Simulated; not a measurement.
A surface is cut from this relaxed crystal of NiO₂:

```
Ni O
1.0
     2.43665   -1.40682   -0.00038
     2.43665    1.40682   -0.00038
    -1.60732    0.00000    4.48146
Ni O
1 2
Cartesian
  0.0000 0.0000 0.0000
  3.2489 0.0000 0.9411
  0.0171 0.0000 3.5396
```

Miller indices refer to the conventional cell of C2/m (No. 12), a = 4.873 Å, b = 2.814 Å, c = 4.761 Å, α = 90.00°, β = 109.74°, γ = 90.00°. The bulk's gap is 0.89 eV.

Consider the (101̅) slab of 6 planes, 10.1 Å thick with 15 Å of vacuum as cut; outer planes NiO2 (top) and NiO2 (bottom), all atoms relaxed.

Computed with DFT PBE+D3(BJ), scalar-relativistic, plane waves, PAW. Settings: cutoff 420 eV, Γ-centred mesh 9×5×1 on the computed 18-atom cell, Gaussian smearing of 0.05 eV; no spin polarisation. The cell repeats along c with a dipole correction in the vacuum.

(1) Predict the surface energy (mean of both faces).

(2) Give the gap of the slab on the mesh.

(3) Give the bulk valence band top under the vacuum level.

(4) Give the bulk conduction band bottom under the vacuum level.

(5) The top two planes lie 1.969 Å apart in the bulk. How does relaxation change this?

The gap is read on a mesh, which can miss the band edges, so it can be too wide. Gaps are read on the k points sampled, so a band crossing between them can be missed.

## Answers

(1) 1.33 J/m².

(2) 0.26 eV.

(3) 7.46 eV.

(4) 6.57 eV.

(5) The spacing becomes 2.030 Å (+3.1 %), and the top plane rumples by 0.419 Å.

Wall time of the runs, where recorded: PBE+D3(BJ) cell relaxation (3 atoms), 27 s on 2 threads of Intel Xeon Platinum 8259CL (Skylake/Cascade Lake); PBE+D3(BJ) single point (18 atoms), 34 s on 2 threads of Intel Xeon 6975P-C (Granite Rapids); PBE+D3(BJ) relaxation (18 atoms), 3 min on 2 threads of Intel Xeon 6975P-C (Granite Rapids). The times give a sense of scale, and aren't a controlled comparison. The hosts were shared, and the program was a development build.
